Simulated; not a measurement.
# TaC (Fm-3m) in the unnamed code: notebook, part 2 of 2

The unnamed code. The steps go on from the part before.

## 3. Single point, HSE06, 10.33 Å³/atom (volume scaled by 0.94)

input

```
crystal:
  lattice:
    - [0.0, 2.1776199197, 2.1776199197]
    - [2.1776199197, 0.0, 2.1776199197]
    - [2.1776199197, 2.1776199197, 0.0]
  atoms:
    - { symbol: Ta, position: [0.0, 0.0, 0.0] }
    - { symbol: C, position: [0.5, 0.5, 0.5] }
hamiltonian:
  xc: hse06
  pseudopotentials: { kind: paw }
kpoints:
  mp_grid: { grid: [6, 6, 6] }
scf:
  occupations: { method: fermi_dirac, width: 0.05 }
output:
  forces: true
  stress: true
  eigenvalues: true
  write_density: true
  write_potential: true
  elf: true
  volumetric_format: npy
```

Potentials or basis: unnamed-code PAW.

The program printed:

```text
Warning: output.stress: scf.convergence.dr2_threshold = 1e-7 eV (the SCF's general default) is looser than the 2e-10 eV advised for a printed stress (1e-10 eV for each atom of the cell: 2). What an SCF threshold leaves in a stress goes as its square root, and in the free energy as the threshold itself, and one threshold admits the most on a small cell: of the crystals measured, under no hybrid functional and no lock of the moments, on runs that ended without the residual-converged pass, on stresses that held no estimate of that error, the worst erred by over 100 MPa in a component at 1e-7 eV an atom and by under 5 at 1e-10. Set scf.convergence.dr2_threshold to 2e-10 eV or tighter. The threshold is an SCF's pass mark: one that does not reach it within its budget of iterations ends unconverged, or closes short of it on a stop that the run arms, and scf.convergence.dr2_threshold's page says what that costs each kind of run
Warning: output.stress: scf.exx.energy_threshold = 1e-6 eV is looser than the 2e-8 eV advised for a stress under a hybrid functional (1e-8 eV for each atom of the cell: 2). Every SCF of the exchange loop can meet its threshold on dr2 while the loop round them stops early: no threshold on dr2 bounds what that leaves in the stress. Set scf.exx.energy_threshold to 2e-8 eV or tighter. The threshold is the loop's pass mark: a loop that does not reach it within its budget of cycles ends unconverged, and scf.exx.energy_threshold's page has the law
GPUs: using 1 of 1 available (devices: 1).
Engine: dft, x86_64-unknown-linux-gnu
Pseudopotentials: kind: paw
Pseudopotential: Ta, paw, valence charge 13, recommended cutoff 420 eV (normal), Ta.paw
Pseudopotential: C, paw, valence charge 4, recommended cutoff 420 eV (normal), C.paw
Functional definition: HSE06
  parameter a = 0.25
  parameter omega = 0.11/bohr
  exchange = pbe_x - a*pbe_x_sr(omega) + a*exact_x_sr(omega)
  correlation = pbe_c
device memory: the entry about to start is reckoned to put 0.4 GiB on a device that reports 60.3 GiB free (of which the cap on the GPU budget leaves the run 18.0 GiB)
GPU FFT provider: cuFFT
GPU libraries: cuBLAS 13.8.2, cuFFT 12.4.0, cuSOLVER 12.3.4
Crystal: 2 atoms, lattice volume = 20.653 Å³
Basis set: ecut = 420 eV, 411 PW (Γ), exchange–correlation on 48×48×48 points (8 copies of the dense FFT grid, shifted against one another)
Bands: 13, of which v1, the nominal top of the filled ones, is band 9 counted from 1 (8 counted from 0)
Symmetry: 48 space group operations
Space group: Fm-3m (ITA 225), of the structure as read, at distance tolerance 2.7e-5 Å
k-points: 16 of 216
Non-local potential: Ta, projectors of the file, l = 0: 3, l = 1: 2, l = 2: 2, l = 3: 1
Non-local potential: C, projectors of the file, l = 0: 2, l = 1: 2, l = 2: 1
PAW form: soft (Blöchl's): semilocal exchange-correlation on the pseudo side does not see the compensation charge
PAW frozen core: Ta, regenerated for the run's functional, and the local potential with it (the file was generated under x = pbe(κ = 0.804, μ = 0.2195149727645171), c = pbe(β = 0.06672455060314922))
PAW frozen core: C, regenerated for the run's functional, and the local potential with it (the file was generated under x = pbe(κ = 0.804, μ = 0.2195149727645171), c = pbe(β = 0.06672455060314922))
PAW one-centre angular grid: Ta, 590 points (default); XC on 64 Gauss nodes
PAW one-centre angular grid: C, 110 points (default); XC on 64 Gauss nodes
Initial density: superposition of atomic densities (neutral atoms: chi_scale 0, normalization atom), corrected by the library's trained network
Initial wavefunctions: pseudopotential atomic-orbital guess
GPU buffer pool allocated for 13824 grid points (all kernels)
GPU transforms: local potential and band sums: pruned to the plane-wave sphere, on 24×24×24
Functional: x = pbe(κ = 0.804, μ = 0.2195149727645171), c = pbe(β = 0.06672455060314922), warm-up for x = pbe(κ = 0.804, μ = 0.2195149727645171) + 0.25 (exact − pbe) at short range (hse, ω = 0.20786987370883472 Å⁻¹), c = pbe(β = 0.06672455060314922); HSE06 as pw.x's `hse` composes it (authors' and Libxc's form: `xc: wpbeh`)
SCF iter   1: F=—  HF=-10184.191738 eV  |F-HF|=—  |Δ(HF+E_count)|=         —  Δρ=4.31e-3  dr2=2.81e-3  ethr=1.77e-3  ⟨swp⟩=5.0  Hψ=796  notcnv=0
preconditioner: auto → none  [insulator: Δε(μ)=0.155 eV  Ē_g=11.023 eV  σ=0.050 eV  W_gap=0.55  n_scr=8 (ndim 8)  ℏωp=24.5 eV  f_vac=0.000  D(μ)=1.45/eV (n_scr^D=14)]
[... 22 lines left out ...]
SCF iter   3: F=—  HF=-10184.993530 eV  |F-HF|=—  |Δ(HF+E_count)|=   2.46e-3  Δρ=1.79e-3  dr2=6.11e-4  ethr=1.09e-5  ⟨swp⟩=3.1  Hψ=398  notcnv=0
SCF iter   4: F=—  HF=-10184.993311 eV  |F-HF|=—  |Δ(HF+E_count)|=   2.19e-4  Δρ=4.36e-4  dr2=4.19e-5  ethr=3.53e-6  ⟨swp⟩=2.9  Hψ=381  notcnv=0
SCF iter   5: F=—  HF=-10184.993421 eV  |F-HF|=—  |Δ(HF+E_count)|=   1.10e-4  Δρ=4.26e-4  dr2=5.06e-5  ethr=8.29e-8  ⟨swp⟩=3.2  Hψ=538  notcnv=0
SCF iter   6: F=—  HF=-10184.993413 eV  |F-HF|=—  |Δ(HF+E_count)|=   8.30e-6  Δρ=2.58e-4  dr2=2.18e-5  ethr=8.29e-8  ⟨swp⟩=3.3  Hψ=433  notcnv=0
SCF iter   7: F=-10184.993406 eV  HF=-10184.993409 eV  |F-HF|=2.47e-6  |Δ(HF+E_count)|=   4.39e-6  Δρ=1.03e-4  dr2=2.99e-6  ethr=8.29e-8  ⟨swp⟩=2.4  Hψ=358  notcnv=0
SCF 2 stopped early in 7 iterations: F = -10184.993406 eV  dr2 = 2.99e-6
hybrid outer 1: dexx = +3.449e-3 eV, tail = 1.34e-5 eV
GPU FFT provider: cuFFT
GPU libraries: cuBLAS 13.8.2, cuFFT 12.4.0, cuSOLVER 12.3.4
GPU buffer pool allocated for 13824 grid points (all kernels)
GPU transforms: local potential and band sums: pruned to the plane-wave sphere, on 24×24×24
Exchange kernel: α = 0.2500, screened, ω = 0.2079 Å⁻¹, Wigner–Seitz truncation, v(0) = 1040.6415 eV·Å³, q-mesh 6×6×6, nearest image of the exchange supercell L = 18.48 Å, pair-density grid 12×12×12, without the augmentation charges, whose exchange is taken in its separable form by FFT convolution over the k-point mesh (sized by the pseudopotential files, 18×18×18 at the most), smooth part of the exact exchange by density-matrix convolution in up to 1.23 GiB of GPU memory as planned if the GPU has room (build and FFT work areas not counted)
Frozen-core exchange: fock
SCF iter   1: F=—  HF=-10184.993413 eV  |F-HF|=—  |Δ(HF+E_count)|=         —  Δρ=9.47e-5  dr2=7.65e-7  ethr=3.93e-7  ⟨swp⟩=3.3  Hψ=498  notcnv=0
preconditioner: auto → none  [insulator: Δε(μ)=0.143 eV  Ē_g=12.565 eV  σ=0.050 eV  W_gap=0.53  n_scr=8 (ndim 8)  ℏωp=24.5 eV  f_vac=0.000  D(μ)=1.52/eV (n_scr^D=14)]
SCF iter   2: F=—  HF=-10184.993412 eV  |F-HF|=—  |Δ(HF+E_count)|=   3.32e-7  Δρ=2.06e-5  dr2=7.68e-8  ethr=4.21e-9  ⟨swp⟩=3.0  Hψ=466  notcnv=0
SCF iter   3: F=—  HF=-10184.993413 eV  |F-HF|=—  |Δ(HF+E_count)|=   2.83e-7  Δρ=2.10e-5  dr2=1.16e-7  ethr=1.22e-10  ⟨swp⟩=3.9  Hψ=576  notcnv=0
SCF iter   4: F=-10184.993413 eV  HF=-10184.993413 eV  |F-HF|=2.00e-10  |Δ(HF+E_count)|=   3.14e-8  Δρ=1.31e-6  dr2=1.18e-9  ethr=1.22e-10  ⟨swp⟩=3.1  Hψ=434  notcnv=0
SCF 3 converged in 4 iterations: F = -10184.993413 eV  dr2 = 1.18e-9
  Residual-converged pass: ⟨swp⟩=2.9  Hψ=441  notcnv=0  max |occ|·‖R‖ = 2.4e-6 eV (tolerance 2.4e-6 eV)  dr2=1.17e-9  dr2_onsite=4.70e-11  max |Δocc| = 1.0e-11
hybrid outer 2: dexx = +3.463e-7 eV, tail = 6.98e-9 eV, Δε = 1.65e-3 eV (about 3.97e-5 eV left of the loop's levels)
hybrid SCF converged: 2 outer / 11 inner (+6 warm-up), last move |dexx| = 3.46e-7 eV, tail = 6.98e-9 eV
Stability not checked: this state was not tested for a lower state beside it, because the functional holds exact exchange (a hybrid, or Hartree-Fock), whose exchange loop this test does not read (fock_operator; see scf.lower_state_search)
Free energy (F): -10184.993413 eV
Frozen-core exchange: fock
Harris-Foulkes:  -10184.993413 eV  (|F-HF|=2.00e-10)
Internal energy: -10184.981912 eV  (E = F + TS)
E sigma→0 (E₀):  -10184.987662 eV
Entropy (-TS):   -0.011501 eV (-5.751 meV/atom)
Fermi energy:    21.533637 eV
--- Per-component energies (eV) ---
  E_band       = -70.232937
  E_kinetic    = 460.868465
  E_local      = -505.403448  (includes V_loc(G=0)·N_el)
  E_nonlocal   = 43.836213
  E_hartree    = 175.126019
  E_xc         = -215.829542
  E_vxc        = -213.260314  (∫ρ·V_xc dr)
  E_exx        = -45.570063  (= α·E_x^exact, valence–valence)
  E_paw        = -8505.092585  (= ΣΔE_a)
  E_vpaw       = -115.385919  (= ΣTr[D̂ρ^β])
  E_aug_tail   = 0.000097  (compensation charges beyond the density's cutoff)
  E_ewald      = -1589.546863
  E_core_change = -3.370204  (= ΣΔE_core)
  E_smearing   = -0.011501  (= −TS)
  E_closure    = 0.000000  (closes the sum)
  Σ components = -10184.993413   (vs F -10184.993413, Δ=0.00e0)
--- Forces (eV/Å), atoms counted from 1 ---
  atom   1  Ta     0.00000000    -0.00000000    -0.00000000
  atom   2  C      0.00000000    -0.00000000    -0.00000000
  max |Σ_I F_I| component: 8.41e-30 eV/Å
--- Stress (GPa, compression-positive) ---
       25.304897      -0.000000       0.000000
       -0.000000      25.304897      -0.000000
        0.000000       0.000000      25.304897
  P = ⅓ Tr σ = 25.3049 GPa (253.049 kbar)
--- Band table (eV; the first three rows and the last of 16) ---
  k-point 0: bands = ["-50.8251", "-15.6474", "-15.6474", "-15.6474", "4.2671", "19.9600", "19.9600", "19.9600", "20.7472", "20.7472", "20.7472", "22.5854", "22.5854"]
  k-point 1: bands = ["-50.8058", "-15.9384", "-15.6738", "-15.6738", "5.1775", "16.9706", "17.7436", "17.7436", "21.1881", "21.1881", "22.2820", "26.2039", "26.2039"]
  k-point 2: bands = ["-50.7670", "-16.4812", "-15.7258", "-15.7258", "7.4147", "13.5271", "15.5418", "15.5418", "23.5181", "23.5181", "23.8543", "30.8237", "30.8237"]
  k-point 15: bands = ["-50.7208", "-16.4681", "-16.1741", "-16.0328", "7.3150", "15.5569", "15.6675", "15.9808", "21.6517", "25.4798", "26.9385", "27.3570", "29.8630"]
```

Wall time 13 s (1 × NVIDIA H100 80GB HBM3 with 2 threads of AMD EPYC 7R13 (Zen 3), shared host); peak memory 1.5 GiB.

Results:

- Free energy: -10184.9934 eV
- Pressure: 25.3 GPa
- Band gap on the k mesh: none (metal or under the smearing width)

Caveat: the k mesh is coarse (spacing up to 0.42 Å⁻¹), so the values aren't converged, least of all with exact exchange; the PAW data sets come from PBE, with cores solved anew for the run's functional, which leaves a small shift of forces and pressure; the thresholds are loose for stress.

## 4. Single point, HSE06, 10.55 Å³/atom (volume scaled by 0.96)

input

```
crystal:
  lattice:
    - [0.0, 2.1929557765, 2.1929557765]
    - [2.1929557765, 0.0, 2.1929557765]
    - [2.1929557765, 2.1929557765, 0.0]
  atoms:
    - { symbol: Ta, position: [0.0, 0.0, 0.0] }
    - { symbol: C, position: [0.5, 0.5, 0.5] }
hamiltonian:
  xc: hse06
  pseudopotentials: { kind: paw }
kpoints:
  mp_grid: { grid: [6, 6, 6] }
scf:
  occupations: { method: fermi_dirac, width: 0.05 }
output:
  forces: true
  stress: true
  eigenvalues: true
```

It took 14 s on 1 × NVIDIA H100 80GB HBM3 with 2 threads of AMD EPYC 7R13 (Zen 3), shared host; peak memory 1.6 GiB.

It converged, with:

```yaml
Free_energy: -10185.0502 eV
Pressure: 16.2 GPa
Band_gap_on_the_k_mesh: none (metal or under the smearing width)
```

Caveat: the k mesh is coarse (spacing up to 0.41 Å⁻¹), so the values aren't converged, least of all with exact exchange; the PAW data sets come from PBE, with cores solved anew for the run's functional, which leaves a small shift of forces and pressure; the thresholds are loose for stress.

## 5. Single point, HSE06, 10.77 Å³/atom (volume scaled by 0.98)

input, as its differences from that of step 4:

```diff
@@ -2,5 +2,5 @@
   lattice:
-    - [0.0, 2.1929557765, 2.1929557765]
-    - [2.1929557765, 0.0, 2.1929557765]
-    - [2.1929557765, 2.1929557765, 0.0]
+    - [0.0, 2.2080800874, 2.2080800874]
+    - [2.2080800874, 0.0, 2.2080800874]
+    - [2.2080800874, 2.2080800874, 0.0]
   atoms:
@@ -19 +19,5 @@
   eigenvalues: true
+  write_density: true
+  write_potential: true
+  elf: true
+  volumetric_format: npy
```

Wall time 13 s (1 × NVIDIA H100 80GB HBM3 with 2 threads of AMD EPYC 7R13 (Zen 3), shared host); peak memory 1.6 GiB.

The run converged. Its results:

* Free energy: -10185.0831 eV
* Pressure: 8.0 GPa
* Band gap on the k mesh: none (metal or under the smearing width)

Caveat: the k mesh is coarse (spacing up to 0.41 Å⁻¹), so the values aren't converged, least of all with exact exchange; the PAW data sets come from PBE, with cores solved anew for the run's functional, which leaves a small shift of forces and pressure; the thresholds are loose for stress.

## 6. Single point, HSE06, 10.99 Å³/atom

input

```
crystal:
  lattice:
    - [0.0, 2.223, 2.223]
    - [2.223, 0.0, 2.223]
    - [2.223, 2.223, 0.0]
  atoms:
    - { symbol: Ta, position: [0.0, 0.0, 0.0] }
    - { symbol: C, position: [0.5, 0.5, 0.5] }
hamiltonian:
  xc: hse06
  pseudopotentials: { kind: paw }
kpoints:
  mp_grid: { grid: [6, 6, 6] }
scf:
  occupations: { method: fermi_dirac, width: 0.05 }
output:
  forces: true
  stress: true
  eigenvalues: true
```

Potentials or basis: unnamed-code PAW.

Wall time 18 s (1 × NVIDIA H100 80GB HBM3 with 2 threads of AMD EPYC 7R13 (Zen 3), shared host); peak memory 1.6 GiB.

The run converged. Its results:

```yaml
Free_energy: -10185.0947 eV
Pressure: 0.6 GPa
Band_gap_on_the_k_mesh: none (metal or under the smearing width)
```

Caveat: the k mesh is coarse (spacing up to 0.41 Å⁻¹), so the values aren't converged, least of all with exact exchange; the PAW data sets come from PBE, with cores solved anew for the run's functional, which leaves a small shift of forces and pressure; the thresholds are loose for stress.

## 7. Single point, HSE06, 11.21 Å³/atom (volume scaled by 1.02)

input, as its differences from that of step 6:

```diff
@@ -2,5 +2,5 @@
   lattice:
-    - [0.0, 2.223, 2.223]
-    - [2.223, 0.0, 2.223]
-    - [2.223, 2.223, 0.0]
+    - [0.0, 2.2377222834, 2.2377222834]
+    - [2.2377222834, 0.0, 2.2377222834]
+    - [2.2377222834, 2.2377222834, 0.0]
   atoms:
```

Wall time 14 s (1 × NVIDIA H100 80GB HBM3 with 2 threads of AMD EPYC 7R13 (Zen 3), shared host); peak memory 1.6 GiB.

It converged, with:

* Free energy: -10185.0868 eV
* Pressure: -6.1 GPa
* Band gap on the k mesh: none (metal or under the smearing width)

Caveat: the k mesh is coarse (spacing up to 0.41 Å⁻¹), so the values aren't converged, least of all with exact exchange; the PAW data sets come from PBE, with cores solved anew for the run's functional, which leaves a small shift of forces and pressure; the thresholds are loose for stress.

## 8. Single point, HSE06, 11.42 Å³/atom (volume scaled by 1.04)

input, as its differences from that of step 7:

```diff
@@ -2,5 +2,5 @@
   lattice:
-    - [0.0, 2.2377222834, 2.2377222834]
-    - [2.2377222834, 0.0, 2.2377222834]
-    - [2.2377222834, 2.2377222834, 0.0]
+    - [0.0, 2.2522533547, 2.2522533547]
+    - [2.2522533547, 0.0, 2.2522533547]
+    - [2.2522533547, 2.2522533547, 0.0]
   atoms:
```

It took 12 s on 1 × NVIDIA H100 80GB HBM3 with 2 threads of AMD EPYC 7R13 (Zen 3), shared host; peak memory 1.6 GiB.

The run converged. Its results:

- Free energy: -10185.0618 eV
- Pressure: -12.2 GPa
- Band gap on the k mesh: none (metal or under the smearing width)

Caveat: the k mesh is coarse (spacing up to 0.40 Å⁻¹), so the values aren't converged, least of all with exact exchange; the PAW data sets come from PBE, with cores solved anew for the run's functional, which leaves a small shift of forces and pressure; the thresholds are loose for stress.

## 9. Single point, HSE06, 11.64 Å³/atom (volume scaled by 1.06)

input, as its differences from that of step 8:

```diff
@@ -2,5 +2,5 @@
   lattice:
-    - [0.0, 2.2522533547, 2.2522533547]
-    - [2.2522533547, 0.0, 2.2522533547]
-    - [2.2522533547, 2.2522533547, 0.0]
+    - [0.0, 2.2665993042, 2.2665993042]
+    - [2.2665993042, 0.0, 2.2665993042]
+    - [2.2665993042, 2.2665993042, 0.0]
   atoms:
```

Potentials or basis: unnamed-code PAW.

Run time: 13 s. Hardware: 1 × NVIDIA H100 80GB HBM3 with 2 threads of AMD EPYC 7R13 (Zen 3), shared host; peak memory 1.6 GiB.

The run converged. Its results:

- Free energy: -10185.0207 eV
- Pressure: -17.6 GPa
- Band gap on the k mesh: none (metal or under the smearing width)

Caveat: the k mesh is coarse (spacing up to 0.40 Å⁻¹), so the values aren't converged, least of all with exact exchange; the PAW data sets come from PBE, with cores solved anew for the run's functional, which leaves a small shift of forces and pressure; the thresholds are loose for stress.

## 10. Equation of state, HSE06

This step only gathers the single runs of the series.

What came out:

```yaml
Equilibrium_volume: 11.00 Å³/atom
Bulk_modulus: 350 GPa
Pressure_derivative_of_the_bulk_modulus: 4.1
```

Energy against volume, from the lowest point:
```tsv
volume (Å³/atom)	energy (meV/atom)
10.326	50.64
10.546	22.27
10.766	5.81
10.985	0.00
11.205	3.92
11.425	16.46
11.645	36.98
```

Caveat: the k mesh is coarse (spacing up to 0.41 Å⁻¹), so the values aren't converged, least of all with exact exchange; the PAW data sets were made with another functional, which shifts forces and pressure a little. The run has no spin-orbit coupling, so splittings on Ta are missing.
